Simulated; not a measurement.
## NbRh: strain energy, fitted

NbRh, P4/mmm, a = 2.863 Å, c = 3.874 Å. The structure is a COD entry; whether it is the stable form wasn't checked. The program: PBE, PAW, 420 eV, Γ-centred 14×14×12 mesh on 2 atoms, Gaussian smearing 0.10 eV; no spin polarisation. Series: biaxial strain in the a-b plane, c and atoms relaxed; x is the strain in per cent. y is the free energy over the unstrained cell, V0 = 15.876 Å³/atom.

| x (%) | y (meV/atom) |
| --- | --- |
| -4.5 | 74.42 |
| -3.0 | 30.65 |
| -1.5 | 6.94 |
| 0.0 | 0.00 |
| 1.5 | ? |
| 3.0 | 25.19 |
| 4.5 | 56.17 |

Question: Fit y = c2 x² + c3 x³ to the other rows, turn c2 into a modulus, and predict the missing energy.

Answer: Least squares on the rows shown. y = 3.2029 x² − 0.10010 x³. In eV per unit strain² c2 is 32.03; M is the biaxial modulus (E = M V0 ε²): 32.03 × 160.2 / (15.876) = 323 GPa. With a term in x⁴ added, the coefficient of x² becomes 2.996, 6 % less, which shows how far this figure hangs on the form. At x = 1.5 the fit asked for gives 6.87 meV/atom. The run gave 6.36 meV/atom, so the fit is 0.51 meV/atom too high, within the rms miss on the fitted rows (0.69 meV/atom).

Wall time of the runs with 2 atoms in the input, where recorded: PBE single point, 5.2 s; PBE cell relaxation (6 runs), 27 to 34 s each. They ran on one thread (processor not recorded). Each time covers all that its run computed. The program was a development build.
